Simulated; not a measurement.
## KGaH4, one structure, two calculations

Cell: a COD entry, its atoms then relaxed with PBE in this cell.

Space group Pnma (No. 62); a = 8.9870, b = 5.6130, c = 7.2620 Å.

```csv
site,Wyckoff,site symmetry,x,y,z
K,4c,.m.,0.1813,0.2500,0.1625
Ga,4c,.m.,0.5635,0.2500,0.8082
H9,4c,.m.,0.6914,0.2500,0.9605
H13,8d,1,0.4158,0.9811,0.3204
H21,4c,.m.,0.4005,0.2500,0.8934
```

One atom of each set is listed.

First run. Computed with an electronic-structure code: DFT, PBE, plane waves and PAW, scalar-relativistic, 420 eV cutoff, Γ-centred 3×5×4 k-points, Fermi–Dirac smearing 0.02 eV.

```json
{"site": "K", "V_zz (10²¹ V/m²)": "-0.42", "η": "0.85"}
{"site": "Ga", "V_zz (10²¹ V/m²)": "-1.92", "η": "0.46"}
{"site": "H9", "V_zz (10²¹ V/m²)": "0.98", "η": "0.01"}
{"site": "H13", "V_zz (10²¹ V/m²)": "0.89", "η": "0.01"}
{"site": "H21", "V_zz (10²¹ V/m²)": "1.05", "η": "0.00"}
```

Second run. The same atoms and settings, except that the functional is r2SCAN and the cutoff is 500 eV.

Problem. What does the second run give?

Solution. 

| site | V_zz | η | change of V_zz |
| --- | --- | --- | --- |
| K | -0.48 | 0.88 | -0.06 |
| Ga | -1.91 | 0.45 | +0.01 |
| H9 | 0.97 | 0.02 | -0.01 |
| H13 | 0.87 | 0.02 | -0.02 |
| H21 | 1.04 | 0.00 | -0.01 |

The largest change of V_zz is on K, from -0.42 to -0.48. In per cent, |V_zz| changes by -1 on Ga, -2 to -1 on H (all sites that start above 0.5).

Of two timed runs behind this (inputs of 24 atoms), the shorter needed 1.7 min of wall time and the longer 2.4 min, on one thread of Arm Neoverse V1. Launch command: `dft run input.yaml --threads 1 --pin off --max-ram 3072MiB --backend cpu --events-out ev --progress --plain --runs-dir out`. The hosts were shared, and the program was a development build.
